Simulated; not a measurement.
A point defect in LiF

The calculation used DFT PBE, scalar-relativistic, plane waves, PAW. Settings: 420 eV cutoff, 2×2×2 k-mesh, shifted by half a step, Gaussian smearing of 0.01 eV, collinear spin.

Host crystal, relaxed:

```cif
data_structure
_symmetry_space_group_name_H-M 'P 1'
_symmetry_Int_Tables_number 1
_cell_length_a 2.8766
_cell_length_b 2.8766
_cell_length_c 2.8766
_cell_angle_alpha 60.000
_cell_angle_beta 60.000
_cell_angle_gamma 60.000
_cell_volume 16.83
loop_
_atom_site_label
_atom_site_type_symbol
_atom_site_fract_x
_atom_site_fract_y
_atom_site_fract_z
_atom_site_occupancy
Li1 Li 0.00000 0.00000 0.00000 1
F1 F 0.50000 0.50000 0.50000 1
```

Supercell of 32 atoms, rows in host cell vectors: 1 -3 1; -3 1 1; 1 1 -3. Atoms relax at the host's cell, keeping the symmetry that the supercell leaves at the site. The cell is small, so energies carry finite-size errors of tenths of an eV. The host's Kohn–Sham gap is 8.83 eV. Atoms are taken from and returned to the elements' standard states. Charged cells are corrected for image charges with the computed static dielectric tensor (mean 11.1) and aligned with the host's potential at far atoms (alignment terms reach 0.82 eV; the program doubts the alignment in some charges, where it is up to 0.82 eV). No band-filling term is added, and the Fermi level counts from the host's valence band top.

The defect is a foreign atom on a Li site at (0.000, 0.000, 0.000) of the host cell.

```json
{"charge": "+1", "E_f at the valence band top (eV)": "0.68", "over the neutral state (eV)": "-5.79", "moment (μB)": "4.00", "largest move (Å)": "0.08", "atoms near the site": "6 F at 2.06 Å"}
{"charge": "0", "E_f at the valence band top (eV)": "6.47", "over the neutral state (eV)": "0.00", "moment (μB)": "3.00", "largest move (Å)": "0.13", "atoms near the site": "6 F at 2.17 Å"}
{"charge": "-1", "E_f at the valence band top (eV)": "14.41", "over the neutral state (eV)": "7.94", "moment (μB)": "3.35", "largest move (Å)": "0.24", "atoms near the site": "6 F at 2.28 Å"}
```

Among the charges computed the stable one is +1 at the valence band top, changing to 0 at 5.79 eV, changing to -1 at 7.94 eV. In charge +1, 0, -1 the cell has partly filled bands: a level of the defect may be part filled, the carrier may sit in the host's bands, or levels may cross between the k points, so transitions that involve it are doubtful. Fractional moments come from partly filled bands of the small cell.

Task: Which element is it? Judge by the nearest distance in charge 0 and covalent radii.
A. Fe
B. Cs
C. Se
D. C
E. Ge

Result: A. The nearest neighbour is F at 2.17 Å, and the summed covalent radii with F are 1.33 Å for C, 3.01 Å for Cs, 1.89 Å for Fe, 1.77 Å for Ge, 1.77 Å for Se, so Fe fits best. Bonds can miss such sums by a tenth of an ångström or more.

Cost: 4 runs of about 1.1 core-minutes in all, on AMD EPYC 9R45 (Zen 5) (shared hosts).